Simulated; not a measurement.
# SrC2: pressure against volume

SrC2, I4/mmm, a = 4.050 Å, c = 6.744 Å. The structure is a COD entry; whether it is the stable form wasn't checked. The program: PBEsol, PAW, 420 eV, Γ-centred 10×10×10 mesh on 3 atoms, Gaussian smearing 0.02 eV; no spin polarisation. Shape and atoms are relaxed at each volume; pressure is positive in compression.

```
V (Å³/atom) P (GPa)
     16.225        ?
     16.778     6.01
     17.331     3.66
     17.884     1.68
     18.437     0.00
     18.991    -1.43
     19.544    -2.63
     20.281    -3.95
```

**Question.** Take V0 = 18.437 Å³/atom, fit the third-order Birch–Murnaghan form to the other rows, and predict the missing pressure.

**Answer.** With the Eulerian strain f = ½[(V0/V)^(2/3) − 1] and y = P/[3f(1 + 2f)^(5/2)], the form is the line y = B0 + 1.5 B0 (B0′ − 4) f. Rows (f, y): 0.03244, 52.8; 0.02105, 52.3; 0.01025, 51.9; -0.00977, 51.3; -0.01906, 50.7; -0.03079, 50.1. Means f = 0.0006867, y = 51.517; Σ(Δf)² = 0.003004, ΣΔfΔy = 0.1234; the slope is their ratio. y = 51.49 + 41.06 f GPa, so B0 = 51.5 GPa and B0′ = 4 + 2 × (41.06)/(3 × 51.49) = 4.53. At V = 16.225, f = 0.04447, y = 53.32 and P = 8.80 GPa. The run gave 8.77 GPa, so the fit is 0.03 GPa too high, a small miss on the scale of the series.

Wall times with 3 atoms in the input, where recorded: PBEsol fixed-volume relaxation (7 runs), 19 to 21 s each on one thread of Arm Neoverse V2; PBEsol cell relaxation, 35 s on one thread of Arm Neoverse N1. This isn't a like-for-like benchmark. The hosts were shared, and the program was a development build.
